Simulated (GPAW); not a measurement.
ZnPt:

```
Pt Zn
1.0
     2.86400    0.00000    0.00000
     0.00000    2.86400    0.00000
     0.00000    0.00000    3.51000
Pt Zn
1 1
Cartesian
  0.0000 0.0000 0.0000
  1.4320 1.4320 1.7550
```

Base run:

- Program: GPAW 26.7.0
- Functional: revPBE
- Potentials or basis: the program's PAW data sets (release 1.2.1) made for this functional
- Cutoff: 600 eV
- Basis: pw
- k mesh: 9 × 9 × 8
- Occupations: fermi-dirac, width 0.05 eV
- Spin: no spin polarisation

Its results: pressure 5.6 GPa.

Task: After a change of settings the same cell gave: pressure 6.9 GPa. Which change was it?
A. functional from revPBE to LDA
B. functional from revPBE to PBEsol; potentials or basis from the program's PAW data sets (release 1.2.1) made for this functional to PAW data sets generated in the run's folder for this functional
C. functional from revPBE to RPBE
D. functional from revPBE to PBE; potentials or basis from the program's PAW data sets (release 1.2.1) made for this functional to GPAW PAW data sets (gpaw-data 1.2.1)

Result: C.

Cost: 6 timed runs behind this (inputs of 2 atoms) took 41 to 48 s of wall time each (median 46 s), on one thread of Arm Neoverse V2. For example: LDA band structure, 41 s; PBEsol band structure, 48 s. Each time covers all that its run computed. The hosts were shared with other jobs, which can slow a run.
